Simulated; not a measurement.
# NaF (Villiaumite): a relaxation

Wanted: a converged relaxation for NaF (Villiaumite), and a check of what comes out. The structure is shown as the input types it.

Computed with an electronic-structure code (DFT, r2SCAN, all-electron LAPW, scalar-relativistic, unless a step's input says otherwise).

**1. The structure to begin with**

It takes space group Fm-3m (No. 225, cubic). Conventional cell: a = 4.761 Å, b = 4.761 Å, c = 4.761 Å, α = 90.00°, β = 90.00°, γ = 90.00°. Na (site symmetry m-3m) has 6 F at 2.38 Å as nearest neighbours. F (site symmetry m-3m) is surrounded by 6 Na at 2.38 Å.

Coordinates:

```xyz
2
Lattice="0.0000 2.3803 2.3803 2.3803 0.0000 2.3803 2.3803 2.3803 0.0000" Properties=species:S:1:pos:R:3 pbc="T T T"
Na    0.0000    0.0000    0.0000
F     2.3803    2.3803    2.3803
```

**2. The calculation**

input.yaml

```yaml
crystal:
  lattice:
    - [0.0, 2.3802865178, 2.3802865178]
    - [2.3802865178, 0.0, 2.3802865178]
    - [2.3802865178, 2.3802865178, 0.0]
  atoms:
    - { symbol: Na, position: [0.0, 0.0, 0.0] }
    - { symbol: F, position: [0.5, 0.5, 0.5] }
kpoints:
  mp_grid: { grid: [9, 9, 9] }
scf:
  occupations: { method: fermi_dirac, width: 0.02 }
  convergence: { dr2_threshold: 1.0e-16 }
  max_iter: 50
hamiltonian:
  xc: r2scan
  pseudopotentials: { kind: all_electron, lapw: { basis_error: 0.001 } }
output:
  forces: true
  stress: true
relax:
  f_tol: 0.005
  max_steps: 80
  cell: {}
```

Started as:

```
dft run input.yaml --threads 1 --pin off --max-ram 2048MiB --backend cpu --events-out ev --progress --plain --runs-dir out
```

Q: Will this input give a usable result? If not, why, and what should change?

The run converged and reported no error. Convergence says nothing about whether the input makes sense.

In the input, scf.convergence.dr2_threshold is 1.0e-16. What could go wrong: threshold needlessly tight. Once met, so tight a threshold does no harm; it costs cycles.

To check: delete scf.convergence.dr2_threshold (the default then holds).

Of two timed runs behind this (inputs of 2 atoms), the shorter took 16 s of wall time and the longer 23 s, on one thread of AMD EPYC 7R43 (Zen 3). The hosts were shared with other jobs. The program was a development build.
